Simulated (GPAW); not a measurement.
# Ti3Ni (Pm-3m) in GPAW: a series of runs

The runs below take Ti3Ni through relaxation of cell and atoms, with PBEsol.

Program: GPAW 26.7.0. These are calculated values, not measurements. Logs are shortened: lines on timing, memory, paths and dates and some standing lists are left out, and cuts for length are marked. The log counts tension as positive stress, the text compression.

### 1 The structure

The structure is cubic, space group Pm-3m (No. 221). The conventional cell has a = 3.935 Å, b = 3.935 Å, c = 3.935 Å, α = 90.00°, β = 90.00°, γ = 90.00°. Around Ni (site symmetry m-3m) lie 12 Ti at 2.78 Å. Ti (site symmetry 4/mmm) is surrounded by 4 Ni at 2.78 Å and 8 Ti at 2.78 Å.

The cell comes from a database or a generator and needn't be the stable form of this composition.

### 2 Relaxation of cell and atoms, PBEsol, collinear spin, ferromagnetic start

Contents of run.py:

```python
from ase import Atoms
from ase.filters import FrechetCellFilter
from ase.io import write
from ase.optimize import BFGS
from gpaw import GPAW, PW, setup_paths

setup_paths.insert(0, '.')

atoms = Atoms(['Ni', 'Ti', 'Ti', 'Ti'],
              cell=[[3.935175, 0.0, 0.0],
                    [0.0, 3.935175, 0.0],
                    [0.0, 0.0, 3.935175]],
              scaled_positions=[[0.0, 0.0, 0.0],
                                [0.5, 0.5, 0.0],
                                [0.5, 0.0, 0.5],
                                [0.0, 0.5, 0.5]],
              pbc=True)
atoms.set_initial_magnetic_moments([1.0, 1.0, 1.0, 1.0])

calc = GPAW(mode=PW(600),
            xc='PBEsol',
            kpts={'size': (5, 5, 5), 'gamma': True},
            occupations={'name': 'fermi-dirac', 'width': 0.05},
            nbands=47,
            convergence={'density': 1e-05, 'forces': 0.0001},
            maxiter=150,
            txt='gpaw.txt')
atoms.calc = calc
opt = BFGS(FrechetCellFilter(atoms), trajectory='relax.traj', logfile='-')
done = opt.run(fmax=0.02, steps=60)
calc.write('gs.gpw')
write('result.traj', atoms)
print('Converged:', done)
print('Cell:', atoms.cell.cellpar().round(4))
print('Volume:', round(atoms.get_volume(), 4))
print(atoms.get_scaled_positions().round(5))
```

Potentials or basis: PAW data sets generated in the run's folder for this functional, pw.

The run is started by

```
gpaw-setup -f PBEsol Ni Ti
OMP_NUM_THREADS=1 python run.py
```

gpaw.txt:

```text
__  _  _
 | _ |_)|_||  |
 |__||  | ||/\| - 26.7.0

Input parameters:
  mode=PW(ecut=600.0),
  convergence={'density': 1e-05, 'forces': 0.0001},
  kpts=MonkhorstPack(size=(5, 5, 5), gamma=True),
  maxiter=150,
  nbands=47,
  occupations=Occupations(name='fermi-dirac', width=0.05),
  xc=XC(name='PBEsol')

Diagonalizing LCAO Hamiltonian
Converting LCAO to pw mode
   .---------.
  /|         |
 * |         |
 | |         |
 |Ti         |
 | .--Ti-----.
 |/    Ti   /
 Ni--------*

Atoms  # Å, Bohr magnetons
|   | symbol |        x |        y |        z |    initial magnetic moments |
|---|--------|----------|----------|----------|-----------------------------|
| 0 |     Ni | 0.000000 | 0.000000 | 0.000000 | ( 0.0000,  0.0000,  1.0000) |
| 1 |     Ti | 1.967588 | 1.967588 | 0.000000 | ( 0.0000,  0.0000,  1.0000) |
| 2 |     Ti | 1.967588 | 0.000000 | 1.967588 | ( 0.0000,  0.0000,  1.0000) |
| 3 |     Ti | 0.000000 | 1.967588 | 1.967588 | ( 0.0000,  0.0000,  1.0000) |

Unit cell  # Å
| periodic |        x |        y |        z |  lengths |    angles |
|----------|----------|----------|----------|----------|-----------|
|      yes | 3.935175 | 0.000000 | 0.000000 | 3.935175 | 90.000000 |
|      yes | 0.000000 | 3.935175 | 0.000000 | 3.935175 | 90.000000 |
|      yes | 0.000000 | 0.000000 | 3.935175 | 3.935175 | 90.000000 |

Number of symmetries: 48
Symmetry operations  # r_c * U_cc + t_c -> r_c
|    | kind |            matrix            |
|----|------|------------------------------|
|  0 |  E   |  1, 0, 0,  0, 1, 0,  0, 0, 1 |
|  1 |  σ   |  1, 0, 0,  0, 1, 0,  0, 0,-1 |
|  2 |  σ   |  1, 0, 0,  0, 0, 1,  0, 1, 0 |
|  3 |  C4  |  1, 0, 0,  0, 0, 1,  0,-1, 0 |
|  4 |  C4  |  1, 0, 0,  0, 0,-1,  0, 1, 0 |
|  5 |  σ   |  1, 0, 0,  0, 0,-1,  0,-1, 0 |
|  6 |  σ   |  1, 0, 0,  0,-1, 0,  0, 0, 1 |
|  7 |  C2  |  1, 0, 0,  0,-1, 0,  0, 0,-1 |
|  8 |  σ   |  0, 1, 0,  1, 0, 0,  0, 0, 1 |
|  9 |  C2  |  0, 1, 0,  1, 0, 0,  0, 0,-1 |
| 10 |  C3  |  0, 1, 0,  0, 0, 1,  1, 0, 0 |
| 11 |  S6  |  0, 1, 0,  0, 0, 1, -1, 0, 0 |
| 12 |  S6  |  0, 1, 0,  0, 0,-1,  1, 0, 0 |
| 13 |  C3  |  0, 1, 0,  0, 0,-1, -1, 0, 0 |
| 14 |  C4  |  0, 1, 0, -1, 0, 0,  0, 0, 1 |
| 15 |  S4  |  0, 1, 0, -1, 0, 0,  0, 0,-1 |
| 16 |  C3  |  0, 0, 1,  1, 0, 0,  0, 1, 0 |
| 17 |  S6  |  0, 0, 1,  1, 0, 0,  0,-1, 0 |
| 18 |  σ   |  0, 0, 1,  0, 1, 0,  1, 0, 0 |
| 19 |  C4  |  0, 0, 1,  0, 1, 0, -1, 0, 0 |
| 20 |  C2  |  0, 0, 1,  0,-1, 0,  1, 0, 0 |
| 21 |  S4  |  0, 0, 1,  0,-1, 0, -1, 0, 0 |
| 22 |  S6  |  0, 0, 1, -1, 0, 0,  0, 1, 0 |
| 23 |  C3  |  0, 0, 1, -1, 0, 0,  0,-1, 0 |
| 24 |  S6  |  0, 0,-1,  1, 0, 0,  0, 1, 0 |
| 25 |  C3  |  0, 0,-1,  1, 0, 0,  0,-1, 0 |
| 26 |  C4  |  0, 0,-1,  0, 1, 0,  1, 0, 0 |
| 27 |  σ   |  0, 0,-1,  0, 1, 0, -1, 0, 0 |
| 28 |  S4  |  0, 0,-1,  0,-1, 0,  1, 0, 0 |
| 29 |  C2  |  0, 0,-1,  0,-1, 0, -1, 0, 0 |
| 30 |  C3  |  0, 0,-1, -1, 0, 0,  0, 1, 0 |
| 31 |  S6  |  0, 0,-1, -1, 0, 0,  0,-1, 0 |
| 32 |  C4  |  0,-1, 0,  1, 0, 0,  0, 0, 1 |
| 33 |  S4  |  0,-1, 0,  1, 0, 0,  0, 0,-1 |
[... 202 lines left out ...]
|        ... |               |           |               |           |
|         17 |         5.410 |     1.000 |         5.410 |     1.000 |
|         18 |         5.410 |     1.000 |         5.410 |     1.000 |
|         19 |         5.997 |     1.000 |         5.997 |     1.000 |
|         20 |         5.997 |     1.000 |         5.997 |     1.000 |
|         21 |         5.997 |     1.000 |         5.997 |     1.000 |
|         22 |         8.231 |     0.998 |         8.231 |     0.998 |
[... 8 lines left out ...]
|         31 |        11.471 |     0.000 |        11.471 |     0.000 |
|         32 |        11.471 |     0.000 |        11.471 |     0.000 |
|        ... |               |           |               |           |
|         46 |        22.413 |     0.000 |        22.413 |     0.000 |

No gap
No difference between direct/indirect transitions

Stress tensor  # eV/Ang^3
|        x |        y |        z |
|----------|----------|----------|
| 0.030522 | 0.000000 | 0.000000 |
| 0.000000 | 0.030522 | 0.000000 |
| 0.000000 | 0.000000 | 0.030522 |

Forces  # eV/Ang
|        x |       y |       z |
|----------|---------|---------|
|  0.00000 | 0.00000 | 0.00000 |  # Ni   0
|  0.00000 | 0.00000 | 0.00000 |  # Ti   1
|  0.00000 | 0.00000 | 0.00000 |  # Ti   2
| -0.00000 | 0.00000 | 0.00000 |  # Ti   3

Interpolating wave functions to new cell
   .---------.
  /|         |
 * |         |
 |Ti         |
 | |         |
 | .--Ti-----.
 |/    Ti   /
 Ni--------*

Atoms  # Å, Bohr magnetons
|   | symbol |         x |        y |        z |    initial magnetic moments |
|---|--------|-----------|----------|----------|-----------------------------|
| 0 |     Ni |  0.000000 | 0.000000 | 0.000000 | ( 0.0000,  0.0000,  0.0000) |
| 1 |     Ti |  1.964323 | 1.964323 | 0.000000 | ( 0.0000,  0.0000,  0.0000) |
| 2 |     Ti |  1.964323 | 0.000000 | 1.964323 | ( 0.0000,  0.0000,  0.0000) |
| 3 |     Ti | -0.000000 | 1.964323 | 1.964323 | ( 0.0000,  0.0000,  0.0000) |

Unit cell  # Å
| periodic |        x |        y |        z |  lengths |    angles |
|----------|----------|----------|----------|----------|-----------|
|      yes | 3.928645 | 0.000000 | 0.000000 | 3.928645 | 90.000000 |
|      yes | 0.000000 | 3.928645 | 0.000000 | 3.928645 | 90.000000 |
|      yes | 0.000000 | 0.000000 | 3.928645 | 3.928645 | 90.000000 |

Number of symmetries: 48
Symmetry operations  # r_c * U_cc + t_c -> r_c
|    | kind |            matrix            |
|----|------|------------------------------|
|  0 |  E   |  1, 0, 0,  0, 1, 0,  0, 0, 1 |
|  1 |  σ   |  1, 0, 0,  0, 1, 0,  0, 0,-1 |
|  2 |  σ   |  1, 0, 0,  0, 0, 1,  0, 1, 0 |
|  3 |  C4  |  1, 0, 0,  0, 0, 1,  0,-1, 0 |
|  4 |  C4  |  1, 0, 0,  0, 0,-1,  0, 1, 0 |
|  5 |  σ   |  1, 0, 0,  0, 0,-1,  0,-1, 0 |
|  6 |  σ   |  1, 0, 0,  0,-1, 0,  0, 0, 1 |
|  7 |  C2  |  1, 0, 0,  0,-1, 0,  0, 0,-1 |
|  8 |  σ   |  0, 1, 0,  1, 0, 0,  0, 0, 1 |
|  9 |  C2  |  0, 1, 0,  1, 0, 0,  0, 0,-1 |
| 10 |  C3  |  0, 1, 0,  0, 0, 1,  1, 0, 0 |
| 11 |  S6  |  0, 1, 0,  0, 0, 1, -1, 0, 0 |
| 12 |  S6  |  0, 1, 0,  0, 0,-1,  1, 0, 0 |
| 13 |  C3  |  0, 1, 0,  0, 0,-1, -1, 0, 0 |
| 14 |  C4  |  0, 1, 0, -1, 0, 0,  0, 0, 1 |
| 15 |  S4  |  0, 1, 0, -1, 0, 0,  0, 0,-1 |
| 16 |  C3  |  0, 0, 1,  1, 0, 0,  0, 1, 0 |
| 17 |  S6  |  0, 0, 1,  1, 0, 0,  0,-1, 0 |
| 18 |  σ   |  0, 0, 1,  0, 1, 0,  1, 0, 0 |
| 19 |  C4  |  0, 0, 1,  0, 1, 0, -1, 0, 0 |
| 20 |  C2  |  0, 0, 1,  0,-1, 0,  1, 0, 0 |
| 21 |  S4  |  0, 0, 1,  0,-1, 0, -1, 0, 0 |
| 22 |  S6  |  0, 0, 1, -1, 0, 0,  0, 1, 0 |
| 23 |  C3  |  0, 0, 1, -1, 0, 0,  0,-1, 0 |
| 24 |  S6  |  0, 0,-1,  1, 0, 0,  0, 1, 0 |
| 25 |  C3  |  0, 0,-1,  1, 0, 0,  0,-1, 0 |
| 26 |  C4  |  0, 0,-1,  0, 1, 0,  1, 0, 0 |
| 27 |  σ   |  0, 0,-1,  0, 1, 0, -1, 0, 0 |
| 28 |  S4  |  0, 0,-1,  0,-1, 0,  1, 0, 0 |
| 29 |  C2  |  0, 0,-1,  0,-1, 0, -1, 0, 0 |
| 30 |  C3  |  0, 0,-1, -1, 0, 0,  0, 1, 0 |
| 31 |  S6  |  0, 0,-1, -1, 0, 0,  0,-1, 0 |
| 32 |  C4  |  0,-1, 0,  1, 0, 0,  0, 0, 1 |
| 33 |  S4  |  0,-1, 0,  1, 0, 0,  0, 0,-1 |
[... 194 lines left out ...]
|        ... |               |           |               |           |
|         17 |         5.447 |     1.000 |         5.447 |     1.000 |
|         18 |         5.447 |     1.000 |         5.447 |     1.000 |
|         19 |         6.037 |     1.000 |         6.037 |     1.000 |
|         20 |         6.037 |     1.000 |         6.037 |     1.000 |
|         21 |         6.037 |     1.000 |         6.037 |     1.000 |
|         22 |         8.285 |     0.998 |         8.285 |     0.998 |
[... 8 lines left out ...]
|         31 |        11.547 |     0.000 |        11.547 |     0.000 |
|         32 |        11.547 |     0.000 |        11.547 |     0.000 |
|        ... |               |           |               |           |
|         46 |        22.527 |     0.000 |        22.527 |     0.000 |

No gap
No difference between direct/indirect transitions

Stress tensor  # eV/Ang^3
|        x |        y |        z |
|----------|----------|----------|
| 0.026693 | 0.000000 | 0.000000 |
| 0.000000 | 0.026693 | 0.000000 |
| 0.000000 | 0.000000 | 0.026693 |

Forces  # eV/Ang
|        x |        y |       z |
|----------|----------|---------|
|  0.00000 |  0.00000 | 0.00000 |  # Ni   0
| -0.00000 | -0.00000 | 0.00000 |  # Ti   1
| -0.00000 |  0.00000 | 0.00000 |  # Ti   2
| -0.00000 | -0.00000 | 0.00000 |  # Ti   3

Interpolating wave functions to new cell

         Ti
            Ti
              Ti
       Ni

Atoms  # Å, Bohr magnetons
|   | symbol |         x |         y |         z |    initial magnetic moments |
|---|--------|-----------|-----------|-----------|-----------------------------|
| 0 |     Ni |  0.000000 |  0.000000 |  0.000000 | ( 0.0000,  0.0000,  0.0000) |
| 1 |     Ti |  1.942569 |  1.942569 | -0.000000 | ( 0.0000,  0.0000,  0.0000) |
| 2 |     Ti |  1.942569 | -0.000000 |  1.942569 | ( 0.0000,  0.0000,  0.0000) |
| 3 |     Ti | -0.000000 |  1.942569 |  1.942569 | ( 0.0000,  0.0000,  0.0000) |

Unit cell  # Å
| periodic |         x |         y |        z |  lengths |    angles |
|----------|-----------|-----------|----------|----------|-----------|
|      yes |  3.885138 | -0.000000 | 0.000000 | 3.885138 | 90.000000 |
|      yes | -0.000000 |  3.885138 | 0.000000 | 3.885138 | 90.000000 |
|      yes | -0.000000 |  0.000000 | 3.885138 | 3.885138 | 90.000000 |

Number of symmetries: 48
Symmetry operations  # r_c * U_cc + t_c -> r_c
|    | kind |            matrix            |
|----|------|------------------------------|
|  0 |  E   |  1, 0, 0,  0, 1, 0,  0, 0, 1 |
|  1 |  σ   |  1, 0, 0,  0, 1, 0,  0, 0,-1 |
|  2 |  σ   |  1, 0, 0,  0, 0, 1,  0, 1, 0 |
|  3 |  C4  |  1, 0, 0,  0, 0, 1,  0,-1, 0 |
|  4 |  C4  |  1, 0, 0,  0, 0,-1,  0, 1, 0 |
|  5 |  σ   |  1, 0, 0,  0, 0,-1,  0,-1, 0 |
|  6 |  σ   |  1, 0, 0,  0,-1, 0,  0, 0, 1 |
|  7 |  C2  |  1, 0, 0,  0,-1, 0,  0, 0,-1 |
|  8 |  σ   |  0, 1, 0,  1, 0, 0,  0, 0, 1 |
|  9 |  C2  |  0, 1, 0,  1, 0, 0,  0, 0,-1 |
| 10 |  C3  |  0, 1, 0,  0, 0, 1,  1, 0, 0 |
| 11 |  S6  |  0, 1, 0,  0, 0, 1, -1, 0, 0 |
| 12 |  S6  |  0, 1, 0,  0, 0,-1,  1, 0, 0 |
| 13 |  C3  |  0, 1, 0,  0, 0,-1, -1, 0, 0 |
| 14 |  C4  |  0, 1, 0, -1, 0, 0,  0, 0, 1 |
| 15 |  S4  |  0, 1, 0, -1, 0, 0,  0, 0,-1 |
| 16 |  C3  |  0, 0, 1,  1, 0, 0,  0, 1, 0 |
| 17 |  S6  |  0, 0, 1,  1, 0, 0,  0,-1, 0 |
| 18 |  σ   |  0, 0, 1,  0, 1, 0,  1, 0, 0 |
| 19 |  C4  |  0, 0, 1,  0, 1, 0, -1, 0, 0 |
| 20 |  C2  |  0, 0, 1,  0,-1, 0,  1, 0, 0 |
| 21 |  S4  |  0, 0, 1,  0,-1, 0, -1, 0, 0 |
| 22 |  S6  |  0, 0, 1, -1, 0, 0,  0, 1, 0 |
| 23 |  C3  |  0, 0, 1, -1, 0, 0,  0,-1, 0 |
| 24 |  S6  |  0, 0,-1,  1, 0, 0,  0, 1, 0 |
| 25 |  C3  |  0, 0,-1,  1, 0, 0,  0,-1, 0 |
| 26 |  C4  |  0, 0,-1,  0, 1, 0,  1, 0, 0 |
| 27 |  σ   |  0, 0,-1,  0, 1, 0, -1, 0, 0 |
| 28 |  S4  |  0, 0,-1,  0,-1, 0,  1, 0, 0 |
| 29 |  C2  |  0, 0,-1,  0,-1, 0, -1, 0, 0 |
| 30 |  C3  |  0, 0,-1, -1, 0, 0,  0, 1, 0 |
| 31 |  S6  |  0, 0,-1, -1, 0, 0,  0,-1, 0 |
| 32 |  C4  |  0,-1, 0,  1, 0, 0,  0, 0, 1 |
| 33 |  S4  |  0,-1, 0,  1, 0, 0,  0, 0,-1 |
[... 190 lines left out ...]
Fermi level: 8.994
Eigenvalues  # (at kpt = [0.000, 0.000, 0.000])
| band index |      eig [eV] | occ [0-1] |      eig [eV] | occ [0-1] |
|------------|---------------|-----------|---------------|-----------|
|          0 |       -54.457 |     1.000 |       -54.457 |     1.000 |
|        ... |               |           |               |           |
|         17 |         5.697 |     1.000 |         5.697 |     1.000 |
|         18 |         5.697 |     1.000 |         5.697 |     1.000 |
|         19 |         6.306 |     1.000 |         6.306 |     1.000 |
|         20 |         6.306 |     1.000 |         6.306 |     1.000 |
|         21 |         6.306 |     1.000 |         6.306 |     1.000 |
|         22 |         8.652 |     0.999 |         8.652 |     0.999 |
[... 8 lines left out ...]
|         31 |        12.068 |     0.000 |        12.068 |     0.000 |
|         32 |        12.068 |     0.000 |        12.068 |     0.000 |
|        ... |               |           |               |           |
|         46 |        23.306 |     0.000 |        23.306 |     0.000 |

No gap
No difference between direct/indirect transitions

Stress tensor  # eV/Ang^3
|         x |         y |         z |
|-----------|-----------|-----------|
| -0.001034 | -0.000000 |  0.000000 |
| -0.000000 | -0.001034 |  0.000000 |
|  0.000000 |  0.000000 | -0.001034 |

Forces  # eV/Ang
|        x |        y |        z |
|----------|----------|----------|
| -0.00000 | -0.00000 | -0.00000 |  # Ni   0
|  0.00000 |  0.00000 | -0.00000 |  # Ti   1
|  0.00000 |  0.00000 |  0.00000 |  # Ti   2
|  0.00000 |  0.00000 |  0.00000 |  # Ti   3

# Writing to gs.gpw (mode='')
```

Run time: 81 s. Hardware: 1 thread of Intel Xeon 6975P-C (Granite Rapids), shared host; peak memory 0.24 GiB.

Results:

```yaml
Free_energy: -29.8718 eV
Relaxed_volume: 14.66 Å³/atom
Relaxed_cell: a = 3.885 Å, b = 3.885 Å, c = 3.885 Å, α = 90.00°, β = 90.00°, γ = 90.00°
Space_group_after_relaxing_to_0.05_Å: Pm-3m (No. 221)
Energy_gained_by_relaxing: 5.9 meV/atom
Ionic_steps: 3
Pressure_after_relaxing: 0.2 GPa
Band_gap_on_the_k_mesh: none (metal or under the smearing width)
Net_moment: 0.00 μB per cell
```

The path:
```csv
step,energy change (eV),largest force (eV/Å),pressure (GPa),volume (Å³)
1,0.0000,0.0000,-4.89,60.94
2,-0.0075,0.0000,-4.28,60.64
3,-0.0236,0.0000,0.17,58.64
```

Final structure:
```
CELL_PARAMETERS angstrom
3.88514 0.00000 0.00000
0.00000 3.88514 0.00000
0.00000 0.00000 3.88514
ATOMIC_POSITIONS crystal
Ni 0.00000 0.00000 0.00000
Ti 0.50000 0.50000 0.00000
Ti 0.50000 0.00000 0.50000
Ti 0.00000 0.50000 0.50000
```

Caveat: each step starts from the last one's moments, so a moment once lost doesn't come back; the stock nickel data set gives pressures a few GPa off other programs; the real-space grid changes only in steps as the cell moves.

### 3 Relaxation of cell and atoms, PBEsol, collinear spin, ferromagnetic start, target pressure 2 GPa, at which the enthalpy is minimised

run.py, as its differences from that of step 2:

```diff
@@ -4,2 +4,3 @@
 from ase.optimize import BFGS
+from ase.units import GPa
 from gpaw import GPAW, PW, setup_paths
@@ -28,3 +29,3 @@
 atoms.calc = calc
-opt = BFGS(FrechetCellFilter(atoms), trajectory='relax.traj', logfile='-')
+opt = BFGS(FrechetCellFilter(atoms, scalar_pressure=2 * GPa), trajectory='relax.traj', logfile='-')
 done = opt.run(fmax=0.02, steps=60)
```

Potentials or basis: PAW data sets generated in the run's folder for this functional, pw.

The run is started by

```
gpaw-setup -f PBEsol Ni Ti
OMP_NUM_THREADS=1 python run.py
```

It took 1.8 min on 1 thread of Intel Xeon 6975P-C (Granite Rapids), shared host; peak memory 0.24 GiB.

The run converged. Its results:

```yaml
Free_energy: -29.8630 eV
Relaxed_volume: 14.48 Å³/atom
Relaxed_cell: a = 3.869 Å, b = 3.869 Å, c = 3.869 Å, α = 90.00°, β = 90.00°, γ = 90.00°
Space_group_after_relaxing_to_0.05_Å: Pm-3m (No. 221)
Energy_change_on_relaxing_the_enthalpy_is_what_falls: -3.7 meV/atom
Ionic_steps: 4
Pressure_after_relaxing: 2.0 GPa
Band_gap_on_the_k_mesh: none (metal or under the smearing width)
Net_moment: 0.00 μB per cell
```

The path:
| step | energy change (eV) | largest force (eV/Å) | pressure (GPa) | volume (Å³) |
| --- | --- | --- | --- | --- |
| 1 | 0.0000 | 0.0000 | -4.89 | 60.94 |
| 2 | -0.0096 | 0.0000 | -4.02 | 60.51 |
| 3 | -0.0128 | 0.0000 | 2.30 | 57.79 |
| 4 | -0.0149 | 0.0000 | 1.99 | 57.91 |

Final structure:
```
Ni Ti
1.0
     3.86888    0.00000    0.00000
     0.00000    3.86888    0.00000
     0.00000    0.00000    3.86888
Ni Ti
1 3
Cartesian
  0.0000 0.0000 0.0000
  1.9344 1.9344 0.0000
  1.9344 0.0000 1.9344
  0.0000 1.9344 1.9344
```

Levels at points of the mesh, in eV from the Fermi level:
Spin up:
```
           k point  band 22  band 23  band 24  band 25  band 26  band 27  band 28  band 29  band 30  band 31
(0.00, 0.00, 0.00)    -2.73    -0.35    -0.35    -0.35     0.50     0.50     2.78     2.78     2.78     3.13
```
Spin down:
| k point | band 22 | band 23 | band 24 | band 25 | band 26 | band 27 | band 28 | band 29 | band 30 | band 31 |
| --- | --- | --- | --- | --- | --- | --- | --- | --- | --- | --- |
| (0.00, 0.00, 0.00) | -2.73 | -0.35 | -0.35 | -0.35 | 0.50 | 0.50 | 2.78 | 2.78 | 2.78 | 3.13 |

Caveat: each step starts from the last one's moments, so a moment once lost doesn't come back; the stock nickel data set gives pressures a few GPa off other programs; the real-space grid changes only in steps as the cell moves.

[end of part 1 of 2]
